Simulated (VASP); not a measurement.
# PbO2 (Fm-3m) in VASP: a series of runs

One crystal, PbO2, is run at these levels: PBE; tasks: single point, relaxation of cell and atoms.

Program: VASP 6.6.1. These are calculated values, not measurements. Logs are shortened: lines on timing, memory, paths and dates and some standing lists are left out, and cuts for length are marked.

## 1. The structure

Symmetry: Fm-3m, No. 225, cubic system. The conventional cell has a = 5.140 Å, b = 5.140 Å, c = 5.140 Å, α = 90.00°, β = 90.00°, γ = 90.00°. Pb (site symmetry m-3m) is surrounded by 8 O at 2.23 Å. O (site symmetry -43m) has 4 Pb at 2.23 Å as nearest neighbours.

## 2. Single point, PBE

INCAR

```
ALGO     = Fast           # electronic algorithm
EDIFF    = 1E-7           # SCF threshold, eV
ENCUT    = 520            # plane-wave cutoff, eV
GGA      = PE             # functional
ISIF     = 2              # what is computed and relaxed
ISMEAR   = 0              # smearing method
LASPH    = T              # aspherical terms in the spheres
LCHARG   = T              # write CHGCAR
LELF     = T              # ELF
LREAL    = F              # projectors in reciprocal space
LVHAR    = T            
LWAVE    = F              # write WAVECAR
NBANDS   = 20             # bands
NELM     = 100            # most SCF steps
PREC     = Accurate       # precision mode
SIGMA    = 0.1            # smearing width, eV
```

KPOINTS

```
k-points
0
Gamma
  6 6 6
```

POSCAR

```
PbO2
1.0
    0.0000000000      2.5700000000      2.5700000000
    2.5700000000      0.0000000000      2.5700000000
    2.5700000000      2.5700000000      0.0000000000
Pb O
1 2
Direct
    0.0000000000      0.0000000000      0.0000000000
    0.2500000000      0.2500000000      0.2500000000
    0.7500000000      0.7500000000      0.7500000000
```

Potentials or basis: VASP PAW PBE potentials, release 64 (Pb_d, O).

The run is started by

```
$ cat potpaw_PBE.64/Pb_d/POTCAR potpaw_PBE.64/O/POTCAR > POTCAR
$ mpirun -np 1 vasp_std > vasp.out
```

OUTCAR:

```text
EDIFF = 1E-7
   ENCUT = 520
   GGA = PE
   ISIF = 2
   ISMEAR = 0
   LASPH = T
   LREAL = F
   NELM = 100
   PREC = Accurate

 ion  position               nearest neighbor table
   1  0.000  0.000  0.000-   3 2.23   3 2.23   3 2.23   2 2.23   3 2.23   2 2.23   2 2.23   2 2.23

   2  0.250  0.250  0.250-   1 2.23   1 2.23   1 2.23   1 2.23
   3  0.750  0.750  0.750-   1 2.23   1 2.23   1 2.23   1 2.23

  LATTYP: Found a face centered cubic cell.
 ALAT       =     5.1400000000

  Lattice vectors:

 A1 = (   0.0000000000,   2.5700000000,   2.5700000000)
 A2 = (   2.5700000000,   0.0000000000,   2.5700000000)
 A3 = (   2.5700000000,   2.5700000000,   0.0000000000)

Analysis of symmetry for initial positions (statically):
=====================================================================
 Subroutine PRICEL returns:
 Original cell was already a primitive cell.

 Routine SETGRP: Setting up the symmetry group for a
 face centered cubic supercell.

 Subroutine GETGRP returns: Found 48 space group operations
 (whereof 48 operations were pure point group operations)
 out of a pool of 48 trial point group operations.

The static configuration has the point symmetry O_h .

Analysis of symmetry for dynamics (positions and initial velocities):
=====================================================================
 Subroutine PRICEL returns:
 Original cell was already a primitive cell.

 Routine SETGRP: Setting up the symmetry group for a
 face centered cubic supercell.

 Subroutine GETGRP returns: Found 48 space group operations
 (whereof 48 operations were pure point group operations)
 out of a pool of 48 trial point group operations.

The dynamic configuration has the point symmetry O_h .

 Subroutine INISYM returns: Found 48 space group operations
 (whereof 48 operations are pure point group operations),
 and found     1 'primitive' translations

----------------------------------------------------------------------------------------

                                     Primitive cell

  volume of cell :      33.9492

  direct lattice vectors                    reciprocal lattice vectors
     0.000000000  2.570000000  2.570000000    -0.194552529  0.194552529  0.194552529
     2.570000000  0.000000000  2.570000000     0.194552529 -0.194552529  0.194552529
     2.570000000  2.570000000  0.000000000     0.194552529  0.194552529 -0.194552529

  length of vectors
     3.634528855  3.634528855  3.634528855     0.336974865  0.336974865  0.336974865

  position of ions in fractional coordinates (direct lattice)
     0.000000000  0.000000000  0.000000000
     0.250000000  0.250000000  0.250000000
     0.750000000  0.750000000  0.750000000

  ion indices of the primitive-cell ions
   primitive index   ion index
                 1           1
                 2           2
                 3           3

----------------------------------------------------------------------------------------

 KPOINTS: k-points

Automatic generation of k-mesh.
 Grid dimensions read from file:
 generate k-points for:    6    6    6

 Generating k-lattice:

  Cartesian coordinates                     Fractional coordinates (reciprocal lattice)
    -0.032425422  0.032425422  0.032425422     0.166666667  0.000000000  0.000000000
     0.032425422 -0.032425422  0.032425422     0.000000000  0.166666667  0.000000000
     0.032425422  0.032425422 -0.032425422     0.000000000  0.000000000  0.166666667

  Length of vectors
     0.056162478  0.056162478  0.056162478

  Shift w.r.t. Gamma in fractional coordinates (k-lattice)
     0.000000000  0.000000000  0.000000000

 Subroutine IBZKPT returns following result:
 ===========================================

 Found     16 irreducible k-points:

 Following reciprocal coordinates:
            Coordinates               Weight
  0.000000  0.000000  0.000000      1.000000
  0.166667  0.000000  0.000000      8.000000
  0.333333  0.000000  0.000000      8.000000
  0.500000  0.000000  0.000000      4.000000
  0.166667  0.166667  0.000000      6.000000
  0.333333  0.166667  0.000000     24.000000
[... 8 lines left out ...]
 -0.333333  0.333333  0.166667     24.000000
 -0.333333  0.500000  0.166667     12.000000
   k-points           NKPTS =     16   k-points in BZ     NKDIM =     16   number of bands    NBANDS=     20
   number of dos      NEDOS =    301   number of ions     NIONS =      3
   total plane-waves  NPLWV =  21952
   dimension x,y,z NGX =    28 NGY =   28 NGZ =   28
   dimension x,y,z NGXF=    56 NGYF=   56 NGZF=   56
   ions per type =               1   2
   NGX,Y,Z   is equivalent  to a cutoff of  12.81, 12.81, 12.81 a.u.
   NGXF,Y,Z  is equivalent  to a cutoff of  25.61, 25.61, 25.61 a.u.
 SYSTEM =  unknown system
   PREC   = accura    normal or accurate (medium, high low for compatibility)
   ISTART =      0    job   : 0-new  1-cont  2-samecut
   ICHARG =      2    charge: 1-file 2-atom 10-const
   ISPIN  =      1    spin polarized calculation?
[... 83 lines left out ...]
     19      23.9904      0.00000
     20      23.9904      0.00000

 k-point     3 :       0.3333    0.0000    0.0000
  band No.  band energies     occupation
      1     -11.3296      2.00000
      2      -9.9820      2.00000
      3      -8.1411      2.00000
      4      -8.1411      2.00000
      5      -7.7850      2.00000
      6      -7.7850      2.00000
[... 12 lines left out ...]
     19      23.8384      0.00000
     20      24.1198      0.00000

 k-point     4 :       0.5000    0.0000    0.0000
  band No.  band energies     occupation
      1     -11.2012      2.00000
      2      -9.8909      2.00000
      3      -8.1289      2.00000
      4      -8.1289      2.00000
      5      -7.7413      2.00000
      6      -7.7413      2.00000
[... 12 lines left out ...]
     19      23.7229      0.00000
     20      23.7229      0.00000

 k-point     5 :       0.1667    0.1667    0.0000
  band No.  band energies     occupation
      1     -11.7563      2.00000
      2      -9.6309      2.00000
      3      -8.1611      2.00000
      4      -8.1611      2.00000
      5      -7.8669      2.00000
      6      -7.7918      2.00000
[... 12 lines left out ...]
     19      24.1055      0.00000
     20      24.2592      0.00000

 k-point     6 :       0.3333    0.1667    0.0000
  band No.  band energies     occupation
      1     -11.2533      2.00000
      2     -10.1966      2.00000
      3      -8.0732      2.00000
      4      -8.0298      2.00000
      5      -7.8563      2.00000
      6      -7.7590      2.00000
[... 12 lines left out ...]
     19      24.1511      0.00000
     20      26.4489      0.00000

 k-point     7 :       0.5000    0.1667    0.0000
  band No.  band energies     occupation
      1     -11.0329      2.00000
      2     -10.2259      2.00000
      3      -8.0489      2.00000
      4      -7.9635      2.00000
      5      -7.7408      2.00000
      6      -7.5556      2.00000
[... 12 lines left out ...]
     19      24.1040      0.00000
     20      26.3763      0.00000
[... 93 lines left out ...]
 k-point    12 :      -0.3333    0.3333    0.0000
  band No.  band energies     occupation
      1     -10.8016      2.00000
      2     -10.4948      2.00000
      3      -7.9523      2.00000
      4      -7.9176      2.00000
      5      -7.8046      2.00000
      6      -6.8597      2.00000
[... 12 lines left out ...]
     19      24.1405      0.00000
     20      26.0304      0.00000

 k-point    13 :       0.5000    0.5000    0.0000
  band No.  band energies     occupation
      1     -10.9072      2.00000
      2     -10.2357      2.00000
      3      -8.0664      2.00000
      4      -7.8183      2.00000
      5      -7.8183      2.00000
      6      -7.7112      2.00000
[... 12 lines left out ...]
     19      24.0570      0.00000
     20      25.9515      0.00000

 k-point    14 :       0.5000    0.3333    0.1667
  band No.  band energies     occupation
      1     -10.8250      2.00000
      2     -10.5471      2.00000
      3      -7.9678      2.00000
      4      -7.9513      2.00000
      5      -7.8105      2.00000
      6      -7.5194      2.00000
[... 12 lines left out ...]
     19      24.2208      0.00000
     20      26.1026      0.00000

 k-point    15 :      -0.3333    0.3333    0.1667
  band No.  band energies     occupation
      1     -10.7960      2.00000
      2     -10.5028      2.00000
      3      -7.9510      2.00000
      4      -7.9141      2.00000
      5      -7.7819      2.00000
      6      -6.9740      2.00000
[... 12 lines left out ...]
     19      24.3507      0.00000
     20      26.1044      0.00000

 k-point    16 :      -0.3333    0.5000    0.1667
  band No.  band energies     occupation
      1     -10.7871      2.00000
      2     -10.4693      2.00000
      3      -7.9992      2.00000
      4      -7.8179      2.00000
      5      -7.7667      2.00000
      6      -7.2445      2.00000
[... 12 lines left out ...]
     19      24.9907      0.00000
     20      25.2190      0.00000

------------------------ aborting loop because EDIFF is reached ----------------------------------------

  FORCE on cell =-STRESS in cart. coord.  units (eV):
  Direction    XX          YY          ZZ          XY          YZ          ZX
  --------------------------------------------------------------------------------------
  -------------------------------------------------------------------------------------
  Total        6.3351377      6.3351377      6.3351377     -0.0000000      0.0000000     -0.0000000
  in kB      298.9766542    298.9766542    298.9766542     -0.0000000      0.0000000     -0.0000000
  external PRESSURE =     298.9766542 kB  Pullay stress =       0.0000000 kB

 VOLUME and BASIS-vectors are now :
 -----------------------------------------------------------------------------
  energy-cutoff  :      520.00
  volume of cell :       33.95
      direct lattice vectors                 reciprocal lattice vectors
     0.000000000  2.570000000  2.570000000    -0.194552529  0.194552529  0.194552529
     2.570000000  0.000000000  2.570000000     0.194552529 -0.194552529  0.194552529
     2.570000000  2.570000000  0.000000000     0.194552529  0.194552529 -0.194552529

 POSITION                                       TOTAL-FORCE (eV/Angst)
 -----------------------------------------------------------------------------------
      0.00000      0.00000      0.00000        -0.000000      0.000000     -0.000000
      1.28500      1.28500      1.28500         0.000000      0.000000      0.000000
      3.85500      3.85500      3.85500        -0.000000     -0.000000     -0.000000
 -----------------------------------------------------------------------------------
    total drift:                                0.000000     -0.000000      0.000000

  FREE ENERGIE OF THE ION-ELECTRON SYSTEM (eV)
  ---------------------------------------------------
  free  energy   TOTEN  =       -15.1545750136 eV

  energy  without entropy=      -15.1533691655  energy(sigma->0) =      -15.15397209
```

Run time: 8.4 s. Hardware: 1 thread of Intel Xeon 6975P-C (Granite Rapids), shared host; peak memory 0.15 GiB.

Results:

- Free energy: -15.1546 eV
- Pressure: 29.9 GPa
- Band gap on the k mesh: none (metal or under the smearing width)

Levels at points of the mesh, in eV from the Fermi level:
```csv
k point,band 11,band 12,band 13,band 14,band 15,band 16
"(0.00, 0.00, 0.00)",-1.63,-1.63,-1.63,-1.59,7.31,7.31
"(0.50, 0.00, 0.00)",-3.52,-1.72,-1.72,3.50,7.60,10.62
"(0.50, 0.50, 0.00)",-0.51,-0.26,-0.26,2.30,7.15,9.69
```

Caveat: the pressure on the cell as given is tens of GPa. The run has no spin-orbit coupling, so splittings on Pb are missing.

## 3. Single point, PBE

This run uses another cell than the first one, of 13.14 Å³/atom, 1.161 times its volume.

INCAR

```
SYSTEM = PbO2
PREC     = Accurate       ! precision mode
ENCUT    = 520            ! plane-wave cutoff, eV
EDIFF    = 1E-6           ! SCF threshold, eV
ISMEAR   = 0              ! smearing method
SIGMA    = 0.1            ! smearing width, eV
LREAL    = .FALSE.        ! projectors in reciprocal space
LASPH    = .TRUE.         ! aspherical terms in the spheres
NELM     = 100            ! most SCF steps
ALGO     = Normal         ! electronic algorithm
ISIF     = 2              ! what is computed and relaxed
LWAVE    = .FALSE.        ! write WAVECAR
LCHARG   = .TRUE.         ! write CHGCAR
GGA      = PE             ! functional
LELF     = .TRUE.         ! ELF
LVHAR    = .TRUE.       
NBANDS   = 20             ! bands
```

KPOINTS

```
regular mesh
0
G
  6 6 6
  0 0 0
```

POSCAR

```
PbO2
1.0
    0.0000000000      2.7009292672      2.7009292672
    2.7009292672      0.0000000000      2.7009292672
    2.7009292672      2.7009292672      0.0000000000
Pb O
1 2
Direct
    0.0000000000      0.0000000000      0.0000000000
    0.2500000000      0.2500000000      0.2500000000
    0.7500000000      0.7500000000      0.7500000000
```

Potentials or basis: VASP PAW PBE potentials, release 64 (Pb_d, O).

The run is started by

```
$ cat potpaw_PBE.64/Pb_d/POTCAR potpaw_PBE.64/O/POTCAR > POTCAR
$ mpirun -np 1 vasp_std > vasp.out
```

Wall time 6.6 s (1 thread of Intel Xeon 6975P-C (Granite Rapids), shared host); peak memory 0.16 GiB.

The run converged. Its results:

```
Free energy            : -15.6095 eV
Pressure               : 0.4 GPa
Band gap on the k mesh : none (metal or under the smearing width)
```

Levels at points of the mesh, in eV from the Fermi level:
| k point | band 10 | band 11 | band 12 | band 13 | band 14 | band 15 | band 16 | band 17 |
| --- | --- | --- | --- | --- | --- | --- | --- | --- |
| (0.00, 0.00, 0.00) | -2.06 | -2.06 | -1.29 | -1.29 | -1.29 | 6.90 | 6.90 | 6.90 |
| (0.50, 0.00, 0.00) | -2.85 | -2.85 | -1.50 | -1.50 | 2.49 | 7.05 | 9.41 | 9.41 |
| (0.50, 0.50, 0.00) | -4.55 | -0.33 | -0.22 | -0.22 | 1.58 | 6.11 | 9.36 | 10.73 |

The run has no spin-orbit coupling, so splittings on Pb are missing.

## 4. Relaxation of cell and atoms, PBE

INCAR

```
PREC     = Accurate       # precision mode
ENCUT    = 600            # plane-wave cutoff, eV
EDIFF    = 1E-6           # SCF threshold, eV
ISMEAR   = 0              # smearing method
SIGMA    = 0.1            # smearing width, eV
LREAL    = F              # projectors in reciprocal space
LASPH    = T              # aspherical terms in the spheres
NELM     = 100            # most SCF steps
ALGO     = Normal         # electronic algorithm
ISIF     = 3              # what is computed and relaxed
LWAVE    = F              # write WAVECAR
LCHARG   = F              # write CHGCAR
GGA      = PE             # functional
IBRION   = 2              # ionic algorithm
NSW      = 60             # ionic steps
EDIFFG   = -0.04          # ionic threshold
```

KPOINTS

```
regular mesh
0
Gamma
  6 6 6
```

POSCAR

```
PbO2
1.0
    0.0000000000      2.5700000000      2.5700000000
    2.5700000000      0.0000000000      2.5700000000
    2.5700000000      2.5700000000      0.0000000000
Pb O
1 2
Direct
    0.0000000000      0.0000000000      0.0000000000
    0.2500000000      0.2500000000      0.2500000000
    0.7500000000      0.7500000000      0.7500000000
```

The run is started by

```
$ cat potpaw_PBE.64/Pb_d/POTCAR potpaw_PBE.64/O/POTCAR > POTCAR
$ mpirun -np 1 vasp_std > vasp.out
```

Wall time 18 s (1 thread of Intel Xeon 6975P-C (Granite Rapids), shared host); peak memory 0.17 GiB.

It converged, with:

```yaml
Free_energy: -15.6031 eV
Relaxed_volume: 13.20 Å³/atom
Relaxed_cell: a = 3.826 Å, b = 3.826 Å, c = 3.826 Å, α = 60.00°, β = 60.00°, γ = 60.00°
Space_group_after_relaxing_to_0.05_Å: Fm-3m (No. 225)
Energy_gained_by_relaxing: 147.8 meV/atom
Ionic_steps: 3
Pressure_after_relaxing: -0.3 GPa
Band_gap_on_the_k_mesh: none (metal or under the smearing width)
```

The path:
| step | energy change (eV) | largest force (eV/Å) | pressure (GPa) | volume (Å³) |
| --- | --- | --- | --- | --- |
| 1 | 0.0000 | 0.0000 | 29.73 | 33.95 |
| 2 | -0.1787 | 0.0000 | -12.66 | 45.35 |
| 3 | -0.4435 | 0.0000 | -0.30 | 39.61 |

Final structure:
```cif
data_structure
_symmetry_space_group_name_H-M 'P 1'
_symmetry_Int_Tables_number 1
_cell_length_a 3.8263
_cell_length_b 3.8263
_cell_length_c 3.8263
_cell_angle_alpha 60.000
_cell_angle_beta 60.000
_cell_angle_gamma 60.000
_cell_volume 39.61
loop_
_atom_site_label
_atom_site_type_symbol
_atom_site_fract_x
_atom_site_fract_y
_atom_site_fract_z
_atom_site_occupancy
Pb1 Pb 0.00000 0.00000 0.00000 1
O1 O 0.25000 0.25000 0.25000 1
O2 O 0.75000 0.75000 0.75000 1
```

Levels at points of the mesh, in eV from the Fermi level:
| k point | band 9 | band 10 | band 11 | band 12 | band 13 | band 14 | band 15 | band 16 | band 17 |
| --- | --- | --- | --- | --- | --- | --- | --- | --- | --- |
| (0.00, 0.00, 0.00) | -2.05 | -2.05 | -2.05 | -1.28 | -1.28 | -1.28 | 6.89 | 6.89 | 6.89 |
| (0.50, 0.00, 0.00) | -3.35 | -2.83 | -2.83 | -1.49 | -1.49 | 2.46 | 7.03 | 9.37 | 9.37 |
| (0.50, 0.50, 0.00) | -4.52 | -4.52 | -0.32 | -0.22 | -0.22 | 1.56 | 6.07 | 9.35 | 10.68 |

Caveat: the volume moved by over 15 % at a fixed basis, so the end points are rough; the volume moved by +17 % from the deposited cell, more than functionals usually miss. PBE usually gives volumes a little too large and moduli too small.

## 5. The runs side by side

| task | cell | cutoff (eV) | gap on the mesh (eV) | pressure (GPa) |
| --- | --- | --- | --- | --- |
| single point | Fm-3m, 11.32 Å³/atom | 520 | none | 29.9 |
| single point | Fm-3m, 13.14 Å³/atom | 520 | none | 0.4 |
| relaxation of cell and atoms | relaxed | 600 | none | -0.3 |

Alike in all rows: level PBE; potentials or basis VASP PAW PBE potentials, release 64 (Pb_d, O); no spin polarisation; k mesh 6 × 6 × 6; smearing gaussian 0.1 eV.

Caveats: the pressure on the cell as given is tens of GPa (some runs); the volume moved by over 15 % at a fixed basis, so the end points are rough (some runs); the volume moved by +17 % from the deposited cell, more than functionals usually miss (some runs).

Total energies depend on the potentials used, so only differences within one code and one set of settings carry meaning.
